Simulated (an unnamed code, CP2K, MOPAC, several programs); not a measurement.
Energy against volume for Cs2HgF4 (I4/mmm) from a database of computed structures, at fixed shape and fractional coordinates, computed by several methods (PBE and r2SCAN, where shown, with plane waves in the unnamed code); the cell shown is that of r2SCAN. With free coordinates or axes held, a curve is too stiff, and on another method's shape its minimum isn't the method's own volume. The symmetry is I4/mmm (No. 139, tetragonal); a = 4.644 Å, c = 14.509 Å in the conventional setting, 22.35 Å³ an atom. Cs is surrounded by 9 F at 2.93–3.29 Å; Hg is surrounded by 6 F at 2.24–2.32 Å; F is surrounded by 1 Hg at 2.24 Å and 5 Cs at 2.93–3.29 Å; F is surrounded by 2 Hg at 2.32 Å and 4 Cs at 3.12 Å. No spin polarisation and no zero-point or thermal motion. Energies count from each curve's lowest point; fits are third-order Birch-Murnaghan.

Space group I4/mmm (No. 139). a = 4.644 Å, b = 4.644 Å, c = 14.509 Å, α = 90.00°, β = 90.00°, γ = 90.00°
```
atom  site  symmetry       x       y       z
  Cs    4e       4mm  0.0000  0.0000  0.3568
  Hg    2a     4/mmm  0.0000  0.0000  0.0000
   F    4e       4mm  0.0000  0.0000  0.1546
   F    4c      mmm.  0.5000  0.0000  0.0000
```

PBE/SZV (CP2K), on the shape of the cell shown:

| V (Å³/atom) | E (meV/atom) |
| --- | --- |
| 19.664 | 252.83 |
| 21.005 | 131.47 |
| 22.346 | 57.73 |
| 23.687 | 16.85 |
| 25.027 | 0.00 |

The lowest point is an end point, so the minimum isn't bracketed.

PM7 (MOPAC), on the shape of the cell shown, as a cluster of 56 atoms at the zone centre:
```csv
V (Å³/atom),E (meV/atom)
19.664,0.00
21.005,33.69
22.346,91.11
23.687,160.16
25.027,236.53
```
The lowest point is an end point, so the minimum isn't bracketed.

Question: PBE/DZVP (CP2K), on the shape of the cell shown, gives
```tsv
V (Å³/atom)	E (meV/atom)
19.664	120.44
21.005	47.34
22.346	11.19
23.687	0.00
25.027	6.71
```
What equilibrium volume and bulk modulus follow?

Answer: V₀ = 23.77 Å³ an atom and B₀ = 36 GPa.

light PBE (260 eV, its own mesh), on the shape of the cell shown:
```
V (Å³/atom)  E (meV/atom)
     20.558         39.65
     21.452         21.72
     22.346          0.00
     23.240          4.10
     24.134          2.94
     25.027          1.50
```
The points scatter about a smooth fit, as a low cutoff and a light mesh can make them, so no fit is quoted.

PBE, on the shape of its own relaxed cell:
```csv
V (Å³/atom),E (meV/atom)
22.267,11.08
22.978,2.63
23.689,0.00
24.399,2.19
25.110,8.40
```
V₀ = 23.70 Å³ an atom and B₀ = 36 GPa.

Wall times, where recorded: PBE single point in the unnamed code (11 runs, 7 atoms), 1.3 to 6 s each on 2 threads. They ran on Arm Neoverse V2. Each time covers all that its run computed. The hosts were shared, so the times are rough. The unnamed code was a development build.
